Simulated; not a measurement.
# ZnSnO3: the cost of one run

Program: an electronic-structure code. Level of theory: DFT PBE, scalar-relativistic, plane waves, PAW. These are calculated values, not measurements.

1 further run of the same task is left out (set aside as unsound or not needed).

**1. Starting point**

Symmetry: R3c, No. 161, trigonal system. The conventional cell has a = 5.342 Å, b = 5.342 Å, c = 14.210 Å, α = 90.00°, β = 90.00°, γ = 120.00°. Zn (site symmetry 3) has 3 O at 2.02 Å as nearest neighbours. Sn (site symmetry 3) has 6 O at 2.07 to 2.13 Å as nearest neighbours. Around O (site symmetry 1) lie 1 Zn at 2.02 Å and 2 Sn at 2.07 to 2.13 Å.

Coordinates:

```cif
data_structure
_symmetry_space_group_name_H-M 'P 1'
_symmetry_Int_Tables_number 1
_cell_length_a 5.6524
_cell_length_b 5.6524
_cell_length_c 5.6524
_cell_angle_alpha 56.403
_cell_angle_beta 56.403
_cell_angle_gamma 56.403
_cell_volume 117.07
loop_
_atom_site_label
_atom_site_type_symbol
_atom_site_fract_x
_atom_site_fract_y
_atom_site_fract_z
_atom_site_occupancy
Zn1 Zn 0.28340 0.28340 0.28340 1
Zn2 Zn 0.78340 0.78340 0.78340 1
Sn1 Sn 0.00186 0.00186 0.00186 1
Sn2 Sn 0.50186 0.50186 0.50186 1
O1 O 0.89330 0.21338 0.60666 1
O2 O 0.60666 0.89330 0.21338 1
O3 O 0.21338 0.60666 0.89330 1
O4 O 0.10666 0.71338 0.39330 1
O5 O 0.71338 0.39330 0.10666 1
O6 O 0.39330 0.10666 0.71338 1
```

It goes back to an entry of the Materials Project, which need not be the stable form.

This cell was relaxed beforehand with the same method: volume 11.71 Å³/atom, gap on the mesh 1.10 eV.

**2. Back to the database's cell**

input.yaml

```yaml
crystal:
  lattice:
    - [2.6754450381, 1.5446689129, 4.7414820938]
    - [-2.6754450381, 1.5446689129, 4.7414820938]
    - [0.0, -3.0893378258, 4.7414820938]
  atoms:
    - { symbol: Zn, position: [0.284072, 0.284072, 0.284072] }
    - { symbol: Zn, position: [0.784072, 0.784072, 0.784072] }
    - { symbol: Sn, position: [0.001844, 0.001844, 0.001844] }
    - { symbol: Sn, position: [0.501844, 0.501844, 0.501844] }
    - { symbol: O, position: [0.892769, 0.212808, 0.607106] }
    - { symbol: O, position: [0.607106, 0.892769, 0.212808] }
    - { symbol: O, position: [0.212808, 0.607106, 0.892769] }
    - { symbol: O, position: [0.107106, 0.712808, 0.392769] }
    - { symbol: O, position: [0.712808, 0.392769, 0.107106] }
    - { symbol: O, position: [0.392769, 0.107106, 0.712808] }
basis:
  ecutwfc: 420
kpoints:
  mp_grid: { grid: [6, 6, 6] }
hamiltonian:
  xc: pbe
scf:
  occupations: { method: gaussian, width: 0.02 }
output:
  forces: true
  stress: true
  eigenvalues: true
  populations: true
```

Run with:

```sh
$ dft run input.yaml --threads 2 --pin off --max-ram 5120MiB --backend cpu --events-out ev --progress --plain --runs-dir out
```

Q: Estimate wall time and peak memory on 2 threads of Intel Xeon Platinum 8375C at 2.90GHz (Ice Lake), shared host.

About 8.8 s, with a peak of 0.53 GiB.
